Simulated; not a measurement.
**Two runs on Ca**

Structure from Materials Project entry mp-45 (possibly hypothetical), not relaxed further. The listed cell was then made from it by scaling, straining or moving an atom.

First run: DFT, r2SCAN, PAW with the program's default frozen-core files, scalar-relativistic.

Command: `dft run input.yaml --threads 1 --pin off --max-ram 2048MiB --backend cpu --events-out ev --progress --plain --runs-dir out` The run took 3 s on 1 thread of Intel(R) Xeon(R) 6975P-C (Granite Rapids), on a shared host, peak memory 0.5 GiB.

```yaml
crystal:
  lattice:
    - [0.0, 2.8430964882, 2.8430964882]
    - [2.8430964882, 0.0, 2.8430964882]
    - [2.8430964882, 2.8430964882, 0.0]
  atoms:
    - { symbol: Ca, position: [0.0, 0.0, 0.0] }
kpoints:
  mp_grid: { grid: [13, 13, 13] }
scf:
  occupations: { method: fermi_dirac, width: 0.05 }
hamiltonian:
  xc: r2scan
  pseudopotentials: { kind: paw }
output:
  forces: true
  stress: true
  eigenvalues: true
  efg: { contact_densities: true }
```

Result: converged; pressure -1.03 GPa; no gap on the k mesh; 6 SCF iterations.

The input is then changed:

```diff
@@ -7,5 +7,5 @@
     - { symbol: Ca, position: [0.0, 0.0, 0.0] }
 kpoints:
-  mp_grid: { grid: [13, 13, 13] }
+  mp_grid: { grid: [6, 6, 6] }
 scf:
   occupations: { method: fermi_dirac, width: 0.05 }
@@ -13,4 +13,5 @@
   xc: r2scan
   pseudopotentials: { kind: paw }
+  dispersion: d4
 output:
   forces: true
```

Q: What does the second run give?

A: It converged; pressure -1.25 GPa; no gap on the k mesh; 6 SCF iterations.
